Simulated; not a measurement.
## Field gradients of As₂O₃ from run to run

Cell of run 1: a Materials Project structure (computed, not necessarily an observed phase).

Space group P2_1 (No. 4); a = 8.8272, b = 4.6125, c = 8.9234 Å, β = 105.55°.

```csv
site,Wyckoff,site symmetry,x,y,z
As1,2a,1,0.3796,0.7952,0.9151
As3,2a,1,0.1066,0.9418,0.1057
As5,2a,1,0.4036,0.4094,0.3848
As7,2a,1,0.1311,0.3705,0.5650
O9,2a,1,0.5664,0.6744,0.0464
O11,2a,1,0.2601,0.7373,0.0501
O13,2a,1,0.9656,0.6440,0.0775
O15,2a,1,0.5187,0.7402,0.4224
O17,2a,1,0.2275,0.5480,0.4299
O19,2a,1,0.9812,0.1865,0.4096
```

One atom of each set is listed.

Relaxed positions (PBE, cell held):

As1 (0.3741, 0.8047, 0.9290)
As3 (0.0970, 0.9141, 0.1151)
As5 (0.4040, 0.3875, 0.3844)
As7 (0.1299, 0.4082, 0.5657)
O9 (0.5665, 0.6816, 0.0439)
O11 (0.2759, 0.7630, 0.0838)
O13 (0.9691, 0.5995, 0.0724)
O15 (0.5341, 0.6958, 0.4290)
O17 (0.2330, 0.5499, 0.4281)
O19 (0.9686, 0.2431, 0.4165)

All runs are DFT with the program (plane waves and PAW, scalar-relativistic unless spin–orbit coupling is named, Γ-centred meshes, Fermi–Dirac smearing where given) in this cell.

Run 1: PBE, atoms as given; 420 eV, 3×5×3 k-points, smearing 0.02 eV.
Run 2: PBE, atoms relaxed; 420 eV, 3×5×3 k-points, smearing 0.02 eV.
Run 3: r2SCAN, at the relaxed atoms; 500 eV, 3×5×3 k-points, smearing 0.02 eV.

```json
{"run": "1", "As1 V_zz (η)": "-23.8 (0.19)", "As3 V_zz (η)": "-23.4 (0.08)", "As5 V_zz (η)": "-24.6 (0.14)", "As7 V_zz (η)": "-23.3 (0.07)", "O11 V_zz (η)": "13.01 (0.56)"}
{"run": "2", "As1 V_zz (η)": "-23.7 (0.19)", "As3 V_zz (η)": "-24.2 (0.02)", "As5 V_zz (η)": "-24.9 (0.08)", "As7 V_zz (η)": "-23.6 (0.08)", "O11 V_zz (η)": "12.76 (0.53)"}
{"run": "3", "As1 V_zz (η)": "?", "As3 V_zz (η)": "?", "As5 V_zz (η)": "?", "As7 V_zz (η)": "?", "O11 V_zz (η)": "?"}
```

V_zz in 10²¹ V/m²; 5 of the 10 sets of like atoms are followed.

(1) Estimate the row of run 3.

## Answers

(1) As1: -25.4 (0.17); As3: -25.9 (0.02); As5: -26.6 (0.08); As7: -25.3 (0.07); O11: 13.25 (0.53). It lies nearest to run 2, from whose tensors on these sites it differs by 1.76 at most (largest principal value of the difference, on As3). Taken one at a time, the positions of the atoms (as given or relaxed) move the tensors on these sites by up to 6.96 (largest principal value of the change, on As3), the functional (r2SCAN with its higher cutoff) by 1.76 (As3).

In runs 1, 3 the atoms aren't at the calculated equilibrium (largest force 0.34, 0.71 eV/Å).

Time and hardware: 3 timed runs behind this (inputs of 20 atoms) took 1.8 to 11 min of wall time each, on one thread of Intel Xeon Platinum 8488C (Sapphire Rapids). Launch command: `dft run input.yaml --threads 1 --pin off --max-ram 3072MiB --backend cpu --events-out ev --progress --plain --runs-dir out`. The hosts were shared with other jobs. The program was a development build.
